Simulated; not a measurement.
Crystal: Al2O3.

```
Al O
1.0
     2.39880    1.38495    4.46271
    -2.39880    1.38495    4.46271
     0.00000   -2.76990    4.46271
Al O
4 6
Cartesian
  0.0000 0.0000 9.2806
  0.0000 0.0000 4.1075
  0.0000 0.0000 6.6941
  0.0000 0.0000 0.0000
  -0.6910 -1.2973 5.4640
  -1.4690 -0.0502 7.9241
  0.7780 -1.2471 7.9241
  -0.7780 1.2471 5.4640
  1.4690 0.0502 5.4640
  0.6910 1.2973 7.9241
```

Measurements of this composition are mostly on another form, of space group No. 167.

| Property | Result |
| --- | --- |
| Program | unnamed code |
| Task | relaxation of cell and atoms |
| Functional | PBE |
| Potentials or basis | built-in PAW |
| Cutoff | 420 eV (not typed: the program's choice for these potentials) |
| k mesh | 7 × 7 × 7 |
| Occupations | fermi-dirac, width 0.05 eV |
| Spin | no spin polarisation |

At the start: volume 8.90 Å³/atom.

**Question.** How do energy, volume and symmetry change on relaxing?

**Answer.** It ends after 8 steps and the volume is 9.21 Å³/atom (+3.6 %); space group R-3 (No. 148, to 0.05 Å).

The path:
```tsv
step	energy change (eV)	largest force (eV/Å)	volume (Å³)
1	0.0000	0.2489	88.96
2	-0.0433	0.1358	90.26
3	-0.0581	0.0381	91.90
4	-0.0579	0.0230	91.97
5	-0.0580	0.0089	91.95
6	-0.0769	0.0098	91.95
7	-0.0762	0.0031	92.13
8	-0.0773	0.0030	92.13
```

Final structure:
```cif
data_structure
_symmetry_space_group_name_H-M 'P 1'
_symmetry_Int_Tables_number 1
_cell_length_a 5.3198
_cell_length_b 5.3198
_cell_length_c 5.3198
_cell_angle_alpha 54.232
_cell_angle_beta 54.232
_cell_angle_gamma 54.232
_cell_volume 92.13
loop_
_atom_site_label
_atom_site_type_symbol
_atom_site_fract_x
_atom_site_fract_y
_atom_site_fract_z
_atom_site_occupancy
Al1 Al 0.69313 0.69313 0.69313 1
Al2 Al 0.30687 0.30687 0.30687 1
Al3 Al 0.50000 0.50000 0.50000 1
Al4 Al 0.00000 0.00000 0.00000 1
O1 O 0.10765 0.39626 0.72044 1
O2 O 0.27956 0.89235 0.60374 1
O3 O 0.60374 0.27956 0.89235 1
O4 O 0.39626 0.72044 0.10765 1
O5 O 0.72044 0.10765 0.39626 1
O6 O 0.89235 0.60374 0.27956 1
```

Caveat: the plane-wave basis is chosen anew once the cell has moved, so the energies of steps on either side of that aren't comparable; the pressure holds a Pulay correction of +0.8 GPa for the finite cutoff.

Time and hardware: the PBE cell relaxation behind this (10 atoms in its input) took 43 s on 4 threads of Intel Xeon at 2.5 GHz (Skylake/Cascade Lake), with a peak memory of 0.53 GiB. The command was `dft run input.yaml --threads 4 --pin off --max-ram 11264MiB --backend cpu --events-out ev --progress --plain --runs-dir out`. The host was shared, and the program was a development build.
